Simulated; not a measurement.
NbIr under changes of volume

One of the cells (15.684 Å³/atom); the others are scaled copies at fixed shape and fractional positions:

```
CELL_PARAMETERS angstrom
2.85035 0.00000 0.00000
0.00000 2.85035 0.00000
0.00000 0.00000 3.86100
ATOMIC_POSITIONS crystal
Ir 0.00000 0.00000 0.00000
Nb 0.50000 0.50000 0.50000
```

| Quantity | Value |
| --- | --- |
| Program | unnamed code |
| Functional | PBE |
| Potentials or basis | JTH PAW |
| Cutoff | 1170 eV (not typed: the program's choice for these potentials) |
| k mesh | 9 × 9 × 7 |
| Occupations | fermi-dirac, width 0.05 eV |
| Spin | no spin polarisation |

```csv
volume (Å³/atom),energy over the lowest point (meV/atom),pressure (GPa)
14.743,97.70,26.2
15.057,53.89,18.8
15.371,23.92,12.1
15.684,6.38,6.1
15.998,0.00,0.6
16.312,?,?
16.625,16.35,-8.6
```

Problem. What does the run at 16.312 Å³/atom give?

Solution. Energy over the lowest point 3.66 meV/atom; pressure -4.2 GPa.

Worked out: A Birch-Murnaghan fit of order 3 (a polynomial in V^(-2/3)) to the other rows has its minimum at 16.04 Å³/atom with B0 = V·E''(V) = 259 GPa and B' = 4.4 at fixed shape and positions, which overstates the stiffness. It gives 3.66 meV/atom at 16.312 Å³/atom, against the run's 3.66, and -dE/dV = -4.3 GPa, against -4.2.

Energies are extrapolated to zero smearing.

Cost: 7 timed runs behind this (PBE single point; inputs of 2 atoms) took 4.2 to 5.2 s of wall time each (median 4.7 s), on 2 threads of Arm Neoverse V2. Launch command: `dft run input.yaml --threads 2 --pin off --max-ram 5632MiB --backend cpu --events-out ev --progress --plain --runs-dir out`. The hosts were shared, so the times are rough. The program was a development build.
